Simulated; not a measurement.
Write a Python script for the program through its Python package that makes an equation of state with a fit of YN, space group F-43m. Settings (first run): PBE, PAW, cutoff 500 eV, 6×6×6 k-points, fixed occupations.

```yaml
crystal:
  lattice:
    - [0.00000, 2.64799, 2.64799]
    - [2.64799, 0.00000, 2.64799]
    - [2.64799, 2.64799, 0.00000]
  atoms:
    - { symbol: Y, position: [0.00000, 0.00000, 0.00000] }
    - { symbol: N, position: [0.75000, 0.75000, 0.75000] }
```

The script, `eos.py`:
```python
"""Energy against volume for YN, with a fit."""

import dft
import numpy as np
from scipy.optimize import curve_fit

vectors0 = np.array([
    [0.0, 2.648, 2.648],
    [2.648, 0.0, 2.648],
    [2.648, 2.648, 0.0],
])
sites = [
    ("Y", (0.0, 0.0, 0.0)),
    ("N", (0.75, 0.75, 0.75)),
]


def crystal_on(cell):
    crystal = dft.Crystal(lattice=dft.Lattice.of(cell))
    for symbol, position in sites:
        crystal = crystal.atom(symbol, position)
    return crystal

def vinet(v, e0, v0, b0, b1):
    eta = (v / v0) ** (1 / 3)
    return e0 + 2 * b0 * v0 / (b1 - 1) ** 2 * (2 - (5 + 3 * b1 * (eta - 1) - 3 * eta) * np.exp(-1.5 * (b1 - 1) * (eta - 1)))

# uniform scaling of the cell
volumes, energies, pressures = [], [], []
for scale in np.linspace(0.9, 1.1, 9):
    cell = vectors0 * scale ** (1 / 3)
    base = crystal_on(cell).calculation()
    base = base.scf(tolerance=1e-07)
    base = base.occupations(dft.OccupationsMethod.FIXED)
    base = base.functional("pbe").pseudopotentials("paw")
    base = base.basis(500)
    base = base.kpoints(6, 6, 6).stress()
    summary = base.run(threads=1, backend="cpu").report
    volumes.append(abs(np.linalg.det(cell)) / len(sites))
    energies.append(summary["free_energy_ev"] / len(sites))
    pressures.append(np.trace(summary["stress_gpa"]) / 3)
    print(f"V = {volumes[-1]:8.4f} A^3/atom  F = {energies[-1]:.5f} eV/atom  P = {pressures[-1]:8.3f} GPa")

guess = (min(energies), volumes[int(np.argmin(energies))], 0.5, 4.5)
(e0, v0, b0, b1), _ = curve_fit(vinet, np.array(volumes), np.array(energies), p0=guess, maxfev=20000)
print(f"Vinet fit: V0 = {v0:.4f} A^3/atom, B0 = {160.21766 * b0:.1f} GPa, B1 = {b1:.2f}")
print("largest residual", round(1000 * float(np.abs(vinet(np.array(volumes), e0, v0, b0, b1) - energies).max()), 3), "meV/atom")
```

```console
$ python eos.py
DeckWarning: output.stress: scf.convergence.dr2_threshold = 1e-7 eV (the SCF's general default) is looser than the 2e-10 eV advised for a printed stress (1e-10 eV for each atom of the cell: 2). What [...]
V =  16.7108 A^3/atom  F = -2117.73118 eV/atom  P =   12.860 GPa
V =  17.1750 A^3/atom  F = -2117.76229 eV/atom  P =    8.707 GPa
V =  17.6391 A^3/atom  F = -2117.78209 eV/atom  P =    5.035 GPa
V =  18.1033 A^3/atom  F = -2117.79188 eV/atom  P =    1.787 GPa
V =  18.5675 A^3/atom  F = -2117.79280 eV/atom  P =   -1.087 GPa
V =  19.0317 A^3/atom  F = -2117.78590 eV/atom  P =   -3.629 GPa
V =  19.4959 A^3/atom  F = -2117.77206 eV/atom  P =   -5.878 GPa
V =  19.9601 A^3/atom  F = -2117.75208 eV/atom  P =   -7.867 GPa
V =  20.4243 A^3/atom  F = -2117.72670 eV/atom  P =   -9.624 GPa
Vinet fit: V0 = 18.3852 A^3/atom, B0 = 112.3 GPa, B1 = 3.85
largest residual 0.003 meV/atom
```
(Warnings from the package without file and line, shortened.)

A third-order Birch-Murnaghan fit through the 9 points (the script's own form differs a little) has its minimum at 18.39 Å³ an atom, 1.0 % below the typed cell, with a bulk modulus of 112 GPa and dB/dP = 3.9. From that minimum the energy rises by 62.2 meV an atom on the compressed side and 66.7 meV on the expanded side.

Reading the output:
- Total energies depend on the potentials; only differences at equal settings carry meaning.
- No spin polarisation was allowed.
- Pressure is positive in compression.
- The structure comes from a database of computed cells and needn't be a stable or known phase.
- Cost: roughly 3 core-seconds.

(Lines on the test bed's own set-up are left out of the output.)
